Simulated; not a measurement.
**Density of states of ThS**

```
CELL_PARAMETERS angstrom
0.00000 2.84100 2.84100
2.84100 0.00000 2.84100
2.84100 2.84100 0.00000
ATOMIC_POSITIONS crystal
Th 0.00000 0.00000 0.00000
S 0.50000 0.50000 0.50000
```

The cell is COD entry 9008744, as deposited and not checked against the literature; nothing was relaxed.

No spin–orbit coupling, which matters for the heavy atoms here.

All numbers below come from DFT, PBE, all-electron LAPW, scalar-relativistic.

The runs use a Γ-centred 8×8×8 k mesh, Fermi–Dirac smearing of 0.01 eV, basis error target 1 meV/atom, no spin polarisation.

States per eV and cell, averaged over 0.4 eV, from -7.0 to 0.0 eV, with energies (bin centres) from the Fermi level; empty bins are left out. The partial columns, the largest 5 alone, are projections on Löwdin-orthogonalised atomic shells (those that the program's projection atoms carry: the occupied ones and, for some elements, an empty d or f shell; other empty shells have no column), summed over atoms of an element. Weights on diffuse s and p shells depend on that basis and aren't pure angular character.

| E (eV) | total | S 3p | Th 6d | Th 5f | Th 6p | Th 7s |
| --- | --- | --- | --- | --- | --- | --- |
| -6.9 | 0.12 | 0.07 | 0.03 | 0.00 | 0.00 | 0.02 |
| -6.5 | 0.89 | 0.51 | 0.21 | 0.02 | 0.01 | 0.11 |
| -6.1 | 1.71 | 1.05 | 0.35 | 0.05 | 0.03 | 0.19 |
| -5.7 | 1.70 | 1.10 | 0.37 | 0.05 | 0.04 | 0.11 |
| -5.3 | 2.66 | 1.78 | 0.67 | 0.08 | 0.06 | 0.05 |
| -4.9 | 2.54 | 1.74 | 0.53 | 0.11 | 0.10 | 0.03 |
| -4.5 | 3.73 | 2.63 | 0.62 | 0.22 | 0.22 | 0.02 |
| -4.1 | 1.64 | 1.22 | 0.19 | 0.07 | 0.14 | 0.00 |
| -3.7 | 0.01 | 0.01 | 0.00 | 0.00 | 0.00 | 0.00 |
| -2.9 | 0.01 | 0.00 | 0.01 | 0.00 | 0.00 | 0.00 |
| -2.5 | 0.19 | 0.01 | 0.17 | 0.01 | 0.00 | 0.00 |
| -2.1 | 0.38 | 0.02 | 0.31 | 0.04 | 0.00 | 0.00 |
| -1.7 | 0.55 | 0.03 | 0.42 | 0.08 | 0.00 | 0.00 |
| -1.3 | 0.82 | 0.05 | 0.58 | 0.16 | 0.00 | 0.00 |
| -0.9 | 1.24 | 0.06 | 0.78 | 0.32 | 0.00 | 0.01 |
| -0.5 | 1.02 | 0.05 | 0.55 | 0.34 | 0.00 | 0.01 |
| -0.1 | 1.10 | 0.03 | 0.58 | 0.39 | 0.00 | 0.01 |

(1) Which of the resolved shells contributes most within 0.3 eV of the Fermi level?

## Answers

(1) Th 6d, with 52 % of all states there; Th 5f follows with 37 %.

Cost: the run behind this (2 atoms in its input) needed 7.3 s of wall time on one thread (processor not recorded). The program was a development build.
